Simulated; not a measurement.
CuF2:

```
Cu F
1.0
    -1.86640    1.86640    5.96693
     1.86640   -1.86640    5.96693
     1.86640    1.86640   -5.96693
Cu F
1 2
Cartesian
  0.0000 0.0000 0.0000
  1.8664 0.0000 0.0000
  0.0000 1.8664 0.0000
```

The cell comes from a database or a generator and needn't be the stable form of this composition.

Base run:

| Property | Result |
| --- | --- |
| Program | unnamed code |
| Functional | LDA |
| Potentials or basis | built-in PAW |
| Cutoff | 420 eV (not typed: the program's choice for these potentials) |
| k mesh | 10 × 10 × 10 |
| Occupations | fermi-dirac, width 0.05 eV |
| Spin | no spin polarisation |

Its results: band gap on the k mesh none (metal or under the smearing width); pressure -3.4 GPa.

The run is repeated on the same cell with these changes: functional from LDA to r2SCAN; cutoff from 420 eV (not typed: the program's choice for these potentials) to 500 eV (not typed: the program's choice for these potentials). What comes out?

Band gap on the k mesh none (metal or under the smearing width); pressure -1.2 GPa.

Caveats: an odd number of electrons without spin polarisation forces a metal; a magnetic or distorted state may lie lower; the run has no spin polarisation; semilocal functionals often make such compounds metallic where correlation or magnetic order opens a gap, which also shifts bond lengths; the PAW data sets come from PBE, with cores solved anew for the run's functional, which leaves a small shift of forces and pressure.

Wall times with 3 atoms in the input: LDA band structure, 20 s; r2SCAN band structure, 40 s. They ran on 2 threads of Intel Xeon at 2.5 GHz (Skylake/Cascade Lake). Launch command: `dft run input.yaml --threads 2 --pin off --max-ram 5632MiB --backend cpu --events-out ev --progress --plain --runs-dir out`. This isn't a like-for-like benchmark. The hosts were shared, so the times are rough. The program was a development build.
